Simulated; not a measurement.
Density of states of Ta2Si (I4/mcm, a = 6.193 Å, b = 6.193 Å, c = 5.083 Å, α = 90.00°, β = 90.00°, γ = 90.00°), in states per eV and primitive cell, averaged over bins of 0.3 eV. All numbers below come from an electronic-structure code, DFT PBE, scalar-relativistic, plane waves, PAW.

Plane waves to 420 eV, a k mesh through Γ of 10×10×10 on the computed 6-atom cell and Gaussian smearing (0.10 eV); no spin polarisation.

The cell is relaxed at this level. The states (both spins) are summed by tetrahedra on a 15×15×15 mesh at the self-consistent density. Energies are bin centres; the table starts no lower than −8 eV and ends at 6 eV, or lower where the solved bands end.

It is a metal at this level.

```tsv
E − E_F (eV)	total	Ta 5d	Si 3p	Ta 6s	Si 3s
-7.90	0.63	0.21	0.15	0.03	0.22
-7.60	0.68	0.25	0.14	0.03	0.24
-7.30	0.79	0.30	0.17	0.06	0.25
-7.00	0.81	0.23	0.24	0.14	0.17
-6.70	0.78	0.15	0.27	0.23	0.09
-6.40	1.28	0.24	0.52	0.39	0.06
-6.10	1.89	0.46	0.75	0.48	0.11
-5.80	2.46	0.74	0.95	0.52	0.15
-5.50	2.41	0.86	0.91	0.43	0.13
-5.20	2.13	0.79	0.82	0.34	0.11
-4.90	2.29	0.93	0.86	0.33	0.11
-4.60	2.18	0.97	0.78	0.28	0.09
-4.30	2.17	0.97	0.79	0.28	0.06
-4.00	2.45	1.20	0.84	0.29	0.05
-3.70	3.76	2.04	1.27	0.29	0.08
-3.40	4.38	2.25	1.58	0.34	0.09
-3.10	3.62	1.88	1.19	0.33	0.10
-2.80	5.00	3.01	1.37	0.38	0.07
-2.50	7.03	5.20	1.26	0.28	0.06
-2.20	8.56	7.05	0.87	0.27	0.08
-1.90	8.01	6.72	0.58	0.33	0.06
-1.60	4.85	4.03	0.32	0.25	0.04
-1.30	3.18	2.61	0.21	0.15	0.03
-1.00	2.27	1.95	0.11	0.07	0.01
-0.70	3.04	2.54	0.17	0.12	0.02
-0.40	3.39	2.81	0.17	0.17	0.02
-0.10	3.14	2.66	0.11	0.14	0.02
0.20	4.02	3.49	0.14	0.13	0.01
0.50	4.46	3.91	0.17	0.09	0.02
0.80	3.01	2.62	0.15	0.07	0.01
1.10	3.61	3.16	0.19	0.09	0.01
1.40	3.49	3.08	0.17	0.08	0.01
1.70	3.36	2.92	0.16	0.11	0.02
2.00	3.65	3.17	0.18	0.10	0.02
2.30	4.37	3.81	0.22	0.09	0.02
2.60	5.61	4.98	0.26	0.10	0.03
2.90	6.19	5.49	0.22	0.11	0.10
3.20	3.24	2.77	0.11	0.09	0.10
3.50	2.35	1.88	0.13	0.06	0.16
3.80	4.23	3.02	0.30	0.24	0.46
4.10	5.80	4.10	0.48	0.41	0.51
4.40	7.34	5.64	0.69	0.27	0.34
4.70	6.16	4.00	0.77	0.42	0.54
5.00	4.47	2.72	0.84	0.28	0.30
5.30	3.19	1.50	0.61	0.42	0.30
5.60	4.06	1.66	0.62	0.69	0.64
```

The columns after the total are the main Löwdin projections on the occupied valence shells of the potentials; 2 others are left out. The rest of the total lies in those, in shells that are empty in the free atom, which aren't projected, and between the atoms.

Spin-orbit coupling is left out, which matters for the bands of heavy elements.

Whether Ta2Si exists in this form wasn't checked.

Cost: 3 timed runs behind this took 1.4 s to 2.5 min of wall time each, on one thread of Intel Xeon Platinum 8375C (Ice Lake), where recorded. Among them: PBE single point, 2.5 min. Launch command of the longest: `dft run input.yaml --threads 1 --pin off --max-ram 2560MiB --backend cpu --events-out ev --progress --plain --runs-dir out`. Some hosts were shared, so the times are rough. The program was a development build.
